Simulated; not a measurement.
SiP2: a prediction, then the measurements

The calculation used an electronic-structure code, DFT PBE, scalar-relativistic, plane waves, PAW.

Plane waves to 420 eV, a k mesh through Γ of 6×6×6 on the computed 12-atom cell and Gaussian smearing (0.10 eV); no spin polarisation.

Relaxed structure:

```
CELL_PARAMETERS angstrom
5.74400 0.00000 0.00000
0.00000 5.74400 0.00000
0.00000 0.00000 5.74400
ATOMIC_POSITIONS crystal
Si 0.00000 0.00000 0.00000
Si 0.50000 0.50000 0.00000
Si 0.50000 0.00000 0.50000
Si 0.00000 0.50000 0.50000
P 0.60904 0.89096 0.10904
P 0.39096 0.10904 0.89096
P 0.89096 0.10904 0.60904
P 0.10904 0.89096 0.39096
P 0.10904 0.60904 0.89096
P 0.89096 0.39096 0.10904
P 0.60904 0.60904 0.60904
P 0.39096 0.39096 0.39096
```

```json
{
 "Space group": "Pa-3 (No. 205)",
 "Volume per atom": "15.79 Å³",
 "Formation energy from the elements' standard states (uncorrected)": "-0.141 eV/atom",
 "Kohn–Sham band gap": "none (metal)",
 "Density of states at the Fermi level": "1.5 states/eV per cell",
 "Orbital (Löwdin) character within 0.5 eV of the Fermi level": "P 3p 74 %, Si 3s 11 %, unprojected 7 %",
 "Bulk modulus": "109 GPa",
 "Its pressure derivative": "4.7"
}
```

**Against measurements.**

Against the measured lattice constant a of SiP2, 5.704 Å (powder; “Linear and quadratic magnetoresistance in the semimetal SiP2”, 2020, arxiv:2002.05258), the calculated 5.744 Å is off by +0.7 %. The calculation is for 0 K without zero-point motion.

The cell was reached from a generator's guess, though it ends in a space group that the part of the Crystallography Open Database at hand lists for this formula. Löwdin shares on free-atom orbitals overweight diffuse shells.

Wall-clock times with 12 atoms in the input, where recorded: PBE cell relaxation (2 runs), 12 to 94 s each; PBE single point, 96 s. They ran on one thread of Intel Xeon at 2.5 GHz (Skylake/Cascade Lake). Launch command: `dft run input.yaml --threads 1 --pin off --max-ram 2560MiB --backend cpu --events-out ev --progress --plain --runs-dir out`. Each time covers all that its run computed. The hosts were shared with other jobs. The program was a development build.
